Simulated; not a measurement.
# Ga2PbSe4: a single-point run

Wanted: field gradients for Ga2PbSe4.

Computed with an electronic-structure code (DFT, PBE, plane-wave PAW, default files, scalar-relativistic, unless a step's input says otherwise).

## 1. The structure to begin with

Symmetry: Cccm, No. 66, orthorhombic system. Conventional cell: a = 6.279 Å, b = 10.841 Å, c = 10.919 Å, α = 90.00°, β = 90.00°, γ = 90.00°. Around Ga (site symmetry m) lie 4 Se at 2.40 to 2.45 Å. Around Pb (site symmetry 222) lie 8 Se at 3.22 to 3.25 Å. Se (site symmetry m) is surrounded by 2 Ga at 2.40 to 2.45 Å and 2 Pb at 3.22 Å. Se (site symmetry 2) is surrounded by 2 Ga at 2.42 Å and 2 Pb at 3.25 Å.

Structure file:

```xyz
14
Lattice="3.1393 -5.4207 0.0000 3.1393 5.4207 0.0000 0.0000 0.0000 10.9188" Properties=species:S:1:pos:R:3 pbc="T T T"
Ga    3.1484   -2.8390    0.0000
Ga    3.1302    2.8390    0.0000
Ga    3.1302   -2.8390    5.4594
Ga    3.1484    2.8390    5.4594
Pb    3.1393    0.0000    2.7297
Pb    3.1393    0.0000    8.1891
Se    1.6813   -0.8744    0.0000
Se    4.5973    0.8744    0.0000
Se    4.5973   -0.8744    5.4594
Se    1.6813    0.8744    5.4594
Se    1.5697   -2.7103    3.6082
Se    1.5697    2.7103    1.8513
Se    1.5697   -2.7103    7.3107
Se    1.5697    2.7103    9.0676
```

## 2. Running it

File input.yaml:

```yaml
crystal:
  lattice:
    - [3.13930546, -5.42066456, 0.0]
    - [3.13930546, 5.42066456, 0.0]
    - [0.0, 0.0, 10.91882396]
  atoms:
    - { symbol: Ga, position: [0.76331737, 0.23957986, 0.0] }
    - { symbol: Ga, position: [0.23668263, 0.76042014, 0.0] }
    - { symbol: Ga, position: [0.76042014, 0.23668263, 0.5] }
    - { symbol: Ga, position: [0.23957986, 0.76331737, 0.5] }
    - { symbol: Pb, position: [0.5, 0.5, 0.25] }
    - { symbol: Pb, position: [0.5, 0.5, 0.75] }
    - { symbol: Se, position: [0.34843528, 0.1871183, 0.0] }
    - { symbol: Se, position: [0.65156472, 0.8128817, 0.0] }
    - { symbol: Se, position: [0.8128817, 0.65156472, 0.5] }
    - { symbol: Se, position: [0.1871183, 0.34843528, 0.5] }
    - { symbol: Se, position: [0.5, 0.0, 0.33045317] }
    - { symbol: Se, position: [0.0, 0.5, 0.16954683] }
    - { symbol: Se, position: [0.5, 0.0, 0.66954683] }
    - { symbol: Se, position: [0.0, 0.5, 0.83045317] }
kpoints:
  mp_grid: { grid: [5, 5, 3] }
scf:
  occupations: { method: fixed }
  max_iter: 75
hamiltonian:
  xc: pbe
  pseudopotentials: { kind: paw }
output:
  forces: true
  stress: true
  populations: true
  efg: { quadrupole_moments_barn: { Ga: 0.107 }, contact_densities: true }
```

Launch:

```console
dft run input.yaml --threads 1 --pin off --max-ram 3072MiB --backend cpu --events-out ev --progress --plain --runs-dir out
```

Q: Will this input give a usable result? If not, why, and what should change?

The program finished normally, with warnings (gradients without spin orbit). Convergence says nothing about whether the input makes sense.

Fixed occupations are right only where a gap separates filled from empty bands at every k-point. This system has one (1.89 eV on the mesh), so they are sound here.

The occupations need no remedy; a run with other occupations serves as a check.

Run times: of two timed runs behind this (inputs of 14 atoms), the shorter took 63 s of wall time and the longer 64 s, on one thread (processor not recorded). The program was a development build.
